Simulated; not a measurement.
# SiO2 (P4_2/mnm): relaxation of cell and atoms with r2SCAN

Aim: the relaxation of cell and atoms of SiO2 with r2SCAN.

Program: an electronic-structure code. These are calculated values, not measurements. Logs are shortened: lines on timing, memory, paths and dates and some standing lists are left out, and cuts for length are marked.

**1. Starting point**

It takes space group P4_2/mnm (No. 136, tetragonal). Conventional cell: a = 4.233 Å, b = 4.233 Å, c = 2.693 Å, α = 90.00°, β = 90.00°, γ = 90.00°. Around Si (site symmetry mmm) lie 6 O at 1.78 to 1.84 Å. O (site symmetry m2m) is surrounded by 3 Si at 1.78 to 1.84 Å.

The cell comes from a database or a generator and needn't be the stable form of this composition.

**2. Relaxation of cell and atoms, r2SCAN**

Contents of input.yaml:

```yaml
crystal:
  lattice:
    - [4.233169, 0.0, 0.0]
    - [0.0, 4.233169, 0.0]
    - [0.0, 0.0, 2.693495]
  atoms:
    - { symbol: Si, position: [0.0, 0.0, 0.0] }
    - { symbol: Si, position: [0.5, 0.5, 0.5] }
    - { symbol: O, position: [0.806839, 0.193161, 0.5] }
    - { symbol: O, position: [0.306839, 0.306839, 0.0] }
    - { symbol: O, position: [0.193161, 0.806839, 0.5] }
    - { symbol: O, position: [0.693161, 0.693161, 0.0] }
hamiltonian:
  xc: r2scan
  pseudopotentials: { kind: paw }
kpoints:
  mp_grid: { grid: [6, 6, 10] }
scf:
  occupations: { method: fermi_dirac, width: 0.05 }
output:
  forces: true
  stress: true
  eigenvalues: true
  write_density: true
  write_potential: true
  elf: true
  volumetric_format: npy
relax:
  f_tol: 0.01
  max_steps: 40
  cell: { stress_tol: 0.05 }
```

Potentials or basis: built-in PAW.

The run is started by

```sh
> dft run input.yaml --threads 2 --pin off --max-ram 5632MiB --backend cpu --events-out ev --progress --plain --runs-dir out
```

Log:

```text
Warning: RAYON_NUM_THREADS=2 ignored (pool sized by the plan → 2); use --threads N
Engine: dft, x86_64-unknown-linux-gnu
Pseudopotentials: kind: paw
Pseudopotential: Si, paw, valence charge 4, recommended cutoff 500 eV (meta_gga), Si.paw
Pseudopotential: O, paw, valence charge 6, recommended cutoff 500 eV (meta_gga), O.paw
Functional definition: r2SCAN
  parameter k0 = 0.174
  parameter k1 = 0.065
  parameter a1 = 4.9479
  exchange = r2scan_x(k0 = k0, k1 = k1, a1 = a1)
  correlation = r2scan_c
Crystal: 6 atoms, lattice volume = 48.267 Å³
Basis set: ecut = 500 eV, 1217 PW (Γ), exchange–correlation on 128×128×80 points (64 copies of the dense FFT grid, shifted against one another)
Bands: 22, of which v1, the nominal top of the filled ones, is band 16 counted from 1 (15 counted from 0)
Symmetry: 16 space group operations
Space group: P42/mnm (ITA 136), of the structure as read, at distance tolerance 3.6e-5 Å
k-points: 60 of 360
Non-local potential: Si, projectors of the file, l = 0: 2, l = 1: 2, l = 2: 2
Non-local potential: O, projectors of the file, l = 0: 2, l = 1: 2, l = 2: 1
PAW form: soft (Blöchl's): semilocal exchange-correlation on the pseudo side does not see the compensation charge
PAW frozen core: Si, regenerated for the run's functional (the file was generated under x = pbe(κ = 0.804, μ = 0.2195149727645171), c = pbe(β = 0.06672455060314922))
PAW frozen core: O, regenerated for the run's functional (the file was generated under x = pbe(κ = 0.804, μ = 0.2195149727645171), c = pbe(β = 0.06672455060314922))
PAW one-centre angular grid: Si, 302 points (default); XC on 160 Gauss nodes
PAW one-centre angular grid: O, 302 points (default); XC on 160 Gauss nodes
Initial density: superposition of atomic densities (neutral atoms: chi_scale 0, normalization atom), corrected by the library's trained network
Initial wavefunctions: pseudopotential atomic-orbital guess
Functional: x = r2scan, c = r2scan; τ floored in thin density (d = 2e-4 eV/Å³)
SCF iter   1: F=—  HF=-3559.012026 eV  |F-HF|=—  |Δ(HF+E_count)|=         —  Δρ=1.13e-2  dr2=5.79e-2  dr2_τ=4.78e-1  ethr=1.77e-3  ⟨swp⟩=6.1  Hψ=7325  notcnv=0
preconditioner: auto → none  [insulator: Δε(μ)=5.918 eV  Ē_g=19.715 eV  σ=0.050 eV  W_gap=1.00  n_scr=10 (ndim 8)  ℏωp=30.2 eV  f_vac=0.000  D(μ)=0.00/eV (n_scr^D=0)  ε∞_Penn≈3.4]
SCF iter   2: F=—  HF=-3559.290603 eV  |F-HF|=—  |Δ(HF+E_count)|=   2.79e-1  Δρ=6.33e-3  dr2=7.37e-3  dr2_τ=1.51e-3  ethr=1.81e-4  ⟨swp⟩=3.0  Hψ=3192  notcnv=0  defer=106
SCF iter   3: F=—  HF=-3559.291395 eV  |F-HF|=—  |Δ(HF+E_count)|=   7.92e-4  Δρ=1.84e-3  dr2=6.75e-4  dr2_τ=1.11e-4  ethr=2.30e-5  ⟨swp⟩=3.0  Hψ=2175  notcnv=0  defer=106
SCF iter   4: F=—  HF=-3559.291445 eV  |F-HF|=—  |Δ(HF+E_count)|=   4.99e-5  Δρ=2.43e-4  dr2=1.74e-5  dr2_τ=1.83e-6  ethr=2.11e-6  ⟨swp⟩=2.7  Hψ=2186  notcnv=0  defer=106
SCF iter   5: F=—  HF=-3559.291442 eV  |F-HF|=—  |Δ(HF+E_count)|=   3.45e-6  Δρ=9.35e-5  dr2=3.50e-6  dr2_τ=1.89e-7  ethr=5.43e-8  ⟨swp⟩=2.0  Hψ=2073  notcnv=0  defer=106
SCF iter   6: F=—  HF=-3559.291442 eV  |F-HF|=—  |Δ(HF+E_count)|=   8.33e-8  Δρ=2.85e-5  dr2=3.16e-7  dr2_τ=7.86e-9  ethr=1.09e-8  ⟨swp⟩=2.8  Hψ=2275  notcnv=0  defer=106
SCF iter   7: F=-3559.291442 eV  HF=-3559.291442 eV  |F-HF|=2.66e-10  |Δ(HF+E_count)|=   3.95e-9  Δρ=1.85e-6  dr2=1.10e-9  dr2_τ=1.16e-10  ethr=3.13e-10  ⟨swp⟩=13.8  Hψ=9944  notcnv=0
SCF 1 converged in 7 iterations: F = -3559.291442 eV  dr2 = 1.10e-9
relax step   1: F+E_penalty+E_count = -3559.29144196 eV  Δ(F+E_penalty+E_count) = +0.000e0 eV  max|allowed force component| = 7.033e-2 eV/Å  Δτ_max = 0.0000 Å  P = -9.612 GPa  Ω = 48.267 Å³  (7 SCF iters, dr2 threshold 1.00e-7 eV, accepted)
Crystal: 6 atoms, lattice volume = 47.588 Å³
Basis set: ecut = 500 eV, 1185 PW (Γ), exchange–correlation on 128×128×80 points (64 copies of the dense FFT grid, shifted against one another)
Initial density: handed on by an earlier stage of this run
Initial wavefunctions: those handed on with the density
iter 1 solved again at ethr=1.39e-5 eV; its pass at ethr=3.10e-3 eV (dr2=4.44e-3 eV) is discarded
SCF iter   1: F=—  HF=-3559.320761 eV  |F-HF|=—  |Δ(HF+E_count)|=         —  Δρ=3.17e-3  dr2=3.78e-3  dr2_τ=6.14e-3  ethr=1.39e-5  ⟨swp⟩=2.4  Hψ=6942  notcnv=0
preconditioner: auto → none  [insulator: Δε(μ)=6.214 eV  Ē_g=19.890 eV  σ=0.050 eV  W_gap=1.00  n_scr=10 (ndim 8)  ℏωp=30.4 eV  f_vac=0.000  D(μ)=0.00/eV (n_scr^D=0)  ε∞_Penn≈3.3]
SCF iter   2: F=—  HF=-3559.323419 eV  |F-HF|=—  |Δ(HF+E_count)|=   2.66e-3  Δρ=9.48e-4  dr2=2.04e-4  dr2_τ=9.94e-5  ethr=1.18e-5  ⟨swp⟩=2.0  Hψ=2590  notcnv=0
[... 33 lines left out ...]
Crystal: 6 atoms, lattice volume = 46.742 Å³
iter 1 solved again at ethr=1.94e-10 eV; its pass at ethr=3.10e-3 eV (dr2=6.21e-8 eV) is discarded
SCF iter   1: F=—  HF=-3559.338265 eV  |F-HF|=—  |Δ(HF+E_count)|=         —  Δρ=1.74e-5  dr2=8.44e-8  dr2_τ=3.89e-7  ethr=1.94e-10  ⟨swp⟩=3.3  Hψ=7570  notcnv=0
SCF iter   2: F=—  HF=-3559.338265 eV  |F-HF|=—  |Δ(HF+E_count)|=   1.29e-7  Δρ=7.66e-6  dr2=1.17e-8  dr2_τ=1.62e-9  ethr=1.94e-10  ⟨swp⟩=2.0  Hψ=2280  notcnv=0
SCF iter   3: F=-3559.338265 eV  HF=-3559.338265 eV  |F-HF|=5.11e-10  |Δ(HF+E_count)|=   2.14e-9  Δρ=2.62e-6  dr2=1.61e-9  dr2_τ=1.95e-10  ethr=2.08e-11  ⟨swp⟩=7.0  Hψ=7022  notcnv=0
SCF 6 converged in 3 iterations: F = -3559.338265 eV  dr2 = 1.61e-9
relax step   6: F+E_penalty+E_count = -3559.33826475 eV  Δ(F+E_penalty+E_count) = -9.335e-7 eV  max|allowed force component| = 1.710e-5 eV/Å  Δτ_max = 0.0000 Å  P = -0.001 GPa  Ω = 46.742 Å³  energy of the carried Pulay correction = +1.059e-3 eV  (3 SCF iters, dr2 threshold 6.64e-9 eV, accepted)
Initial wavefunctions: pseudopotential atomic-orbital guess (no wavefunctions were taken with the density)
iter 1 solved again at ethr=1.54e-7 eV; its pass at ethr=3.10e-3 eV (dr2=4.91e-5 eV) is discarded
SCF iter   1: F=—  HF=-3559.337030 eV  |F-HF|=—  |Δ(HF+E_count)|=         —  Δρ=1.27e-4  dr2=7.12e-7  dr2_τ=2.94e-6  ethr=1.54e-7  ⟨swp⟩=3.0  Hψ=10907  notcnv=0
SCF iter   2: F=—  HF=-3559.337031 eV  |F-HF|=—  |Δ(HF+E_count)|=   6.96e-7  Δρ=6.31e-5  dr2=1.80e-7  dr2_τ=2.25e-7  ethr=2.22e-9  ⟨swp⟩=2.5  Hψ=2260  notcnv=0
SCF iter   3: F=—  HF=-3559.337031 eV  |F-HF|=—  |Δ(HF+E_count)|=   3.81e-7  Δρ=9.28e-6  dr2=2.52e-8  dr2_τ=3.75e-9  ethr=5.61e-10  ⟨swp⟩=2.1  Hψ=2139  notcnv=0
SCF iter   4: F=—  HF=-3559.337031 eV  |F-HF|=—  |Δ(HF+E_count)|=   7.05e-9  Δρ=1.43e-6  dr2=2.94e-10  dr2_τ=1.52e-10  ethr=7.88e-11  ⟨swp⟩=2.0  Hψ=2033  notcnv=0
SCF iter   5: F=-3559.337031 eV  HF=-3559.337031 eV  |F-HF|=1.09e-11  |Δ(HF+E_count)|=  4.60e-10  Δρ=3.43e-7  dr2=2.81e-11  dr2_τ=6.50e-12  ethr=1.00e-12  ⟨swp⟩=6.8  Hψ=6745  notcnv=0
SCF 7 converged in 5 iterations: F = -3559.337031 eV  dr2 = 2.81e-11
relax step   7: F+E_penalty+E_count = -3559.33703102 eV  Δ(F+E_penalty+E_count) = +1.234e-3 eV  max|allowed force component| = 1.800e-4 eV/Å  Δτ_max = 0.0000 Å  P = +0.037 GPa  Ω = 46.742 Å³  stress off target by 3.73e-2 GPa  SCF on the basis re-selected at this cell (its energy is not comparable with the rows above)  (5 SCF iters)
basis re-selected at this cell: Δ(F+E_penalty+E_count) = +1.234e-3 eV, ΔP = +0.038 GPa vs the last step (what re-selecting the basis moved, of the pressure what is left beyond the Pulay correction that the steps carried, after the strain that the cell walked since its last selection, with what the two solves' SCF thresholds leave and, on support functions, any second-order correction that the steps lacked; it is no measure of the basis error at this ecutwfc). This SCF's stress stands 3.73e-2 GPa from its target on what of the cell is left free (relax.cell.stress_tol is 5.00e-2 GPa) and its largest allowed force component is 1.80e-4 eV/Å (relax.f_tol is 1.00e-2 eV/Å): within both
SCF converged after 5 iterations
Free energy (F): -3559.337031 eV
Harris-Foulkes:  -3559.337031 eV  (|F-HF|=1.09e-11)
Internal energy: -3559.337031 eV  (E = F + TS)
E sigma→0 (E₀):  -3559.337031 eV
Fermi energy:    13.381819 eV
--- Per-component energies (eV) ---
  E_band       = 42.620147
  E_kinetic    = 820.143502
  E_local      = -1224.531656  (includes V_loc(G=0)·N_el)
  E_nonlocal   = 231.728022
  E_hartree    = 437.757853
  E_xc         = -404.031667
  E_vxc        = -533.692634  (∫ρ·V_xc dr)
  E_paw        = -1683.071431  (= ΣΔE_a)
  E_vpaw       = -158.451771  (= ΣTr[D̂ρ^β])
  E_aug_tail   = 0.004652  (compensation charges beyond the density's cutoff)
  E_vtau       = 31.904178  (kinetic-family band-sum trace: ∫τ·v_τ [+ j·A + Jᵃ·Aᵃ] dr)
  E_ewald      = -1737.055676
  E_core_change = -0.280630  (= ΣΔE_core)
  E_smearing   = -0.000000  (= −TS)
  E_closure    = -0.000000  (closes the sum)
  Σ components = -3559.337031   (vs F -3559.337031, Δ=0.00e0)
--- Forces (eV/Å), atoms counted from 1 ---
  atom   1  Si     0.00000000    -0.00000000     0.00000000
  atom   2  Si    -0.00000000     0.00000000     0.00000000
  atom   3  O     -0.00018004     0.00018004    -0.00000000
  atom   4  O     -0.00018004    -0.00018004     0.00000000
  atom   5  O      0.00018004    -0.00018004     0.00000000
  atom   6  O      0.00018004     0.00018004    -0.00000000
  max |Σ_I F_I| component: 0.00e0 eV/Å
--- Stress (GPa, compression-positive) ---
        0.036598      -0.000000       0.000000
       -0.000000       0.036598       0.000000
        0.000000       0.000000       0.037287
  P = ⅓ Tr σ = 0.0368 GPa (0.368 kbar)
--- Band table (eV; the first three rows and the last of 60) ---
  k-point 0: bands = ["-13.3904", "-9.8156", "-9.8156", "-9.5513", "-0.8986", "3.6398", "3.6398", "3.8122", "4.6835", "4.9648", "6.9614", "6.9614", "7.6188", "9.2403", "9.2403", "10.1192", "16.6332", "17.7874", "19.6260", "19.6260", "22.2040", "22.9671"]
  k-point 1: bands = ["-13.2567", "-9.7488", "-9.7488", "-9.5395", "-0.8395", "3.7538", "3.7538", "3.9603", "4.3090", "4.7815", "6.5055", "6.5055", "7.1274", "9.1415", "9.1415", "9.9965", "17.1377", "18.5273", "20.2329", "20.2329", "21.6657", "23.5649"]
  k-point 2: bands = ["-12.8671", "-9.5667", "-9.5667", "-9.5469", "-0.6915", "3.5715", "4.0826", "4.0826", "4.1213", "4.3961", "5.4516", "5.4516", "6.1410", "8.8298", "8.8298", "9.6132", "18.1584", "20.2345", "21.2421", "21.6893", "21.6893", "24.4479"]
  k-point 59: bands = ["-10.4077", "-10.4077", "-9.2497", "-9.2497", "-0.7239", "-0.7239", "1.8836", "1.8836", "5.5362", "5.5362", "5.6193", "5.6193", "8.3423", "8.3423", "8.5173", "8.5173", "18.3070", "18.3070", "22.1460", "22.1460", "22.9376", "22.9376"]
--- Relaxed structure (6 steps of the walk, 6 accepted, 1 SCFs on fresh bases) ---
  F+E_penalty+E_count = -3559.33703102 eV   max|allowed force component| = 1.800e-4 eV/Å   (the final SCF, on the basis selected at the relaxed cell)
  cell:  # Å, volume = 46.7415 Å³
    - [4.185002647183112, -3.3587799792863544e-34, 8.396979518101703e-35]
    - [-3.3587799792863544e-34, 4.185002647183112, -2.3378199472918654e-87]
    - [5.342865942238682e-35, -1.487515934027416e-87, 2.6687704599499944]
  atoms:
    - { symbol: Si, position: [-4.135282001873493e-21, 8.537356390964585e-21, -3.6933417711594185e-35] }
    - { symbol: Si, position: [0.5, 0.5, 0.49999999999999994] }
    - { symbol: O, position: [0.8060975701712634, 0.19390242982873673, 0.49999999999999994] }
    - { symbol: O, position: [0.3060975701712633, 0.3060975701712633, 3.2711556572243796e-35] }
    - { symbol: O, position: [0.19390242982873673, 0.8060975701712634, 0.49999999999999994] }
    - { symbol: O, position: [0.6939024298287367, 0.6939024298287367, 3.2711504904916624e-35] }
```

Run time: 25 s. Hardware: 2 threads of AMD EPYC 7R13 (Zen 3), shared host; peak memory 0.52 GiB.

Results:

```
Free energy                            : -3559.3370 eV
Relaxed volume                         : 7.79 Å³/atom
Relaxed cell                           : a = 4.185 Å, b = 4.185 Å, c = 2.669 Å, α = 90.00°, β = 90.00°, γ = 90.00°
Space group after relaxing (to 0.05 Å) : P4_2/mnm (No. 136)
Energy gained by relaxing              : 7.6 meV/atom
Ionic steps                            : 7
Pressure after relaxing                : 0.0 GPa
Band gap on the k mesh                 : 6.51 eV, direct
```

Step by step:
```
step  energy change (eV)  largest force (eV/Å)  volume (Å³)
   1              0.0000                0.0995        48.27
   2             -0.0320                0.0226        47.59
   3             -0.0467                0.0257        46.71
   4             -0.0468                0.0172        46.74
   5             -0.0468                0.0022        46.74
   6             -0.0468                0.0000        46.74
   7             -0.0456                0.0003        46.74
```

Final structure:
```
Si O
1.0
     4.18500    0.00000    0.00000
     0.00000    4.18500    0.00000
     0.00000    0.00000    2.66877
Si O
2 4
Direct
  0.00000 0.00000 0.00000
  0.50000 0.50000 0.50000
  0.80610 0.19390 0.50000
  0.30610 0.30610 0.00000
  0.19390 0.80610 0.50000
  0.69390 0.69390 0.00000
```

Caveat: the plane-wave basis is chosen anew once the cell has moved, so the energies of steps on either side of that aren't comparable; the PAW data sets come from PBE, with cores solved anew for the run's functional, which leaves a small shift of forces and pressure. r2SCAN opens gaps a little over a GGA but as a rule still falls short of measured ones.
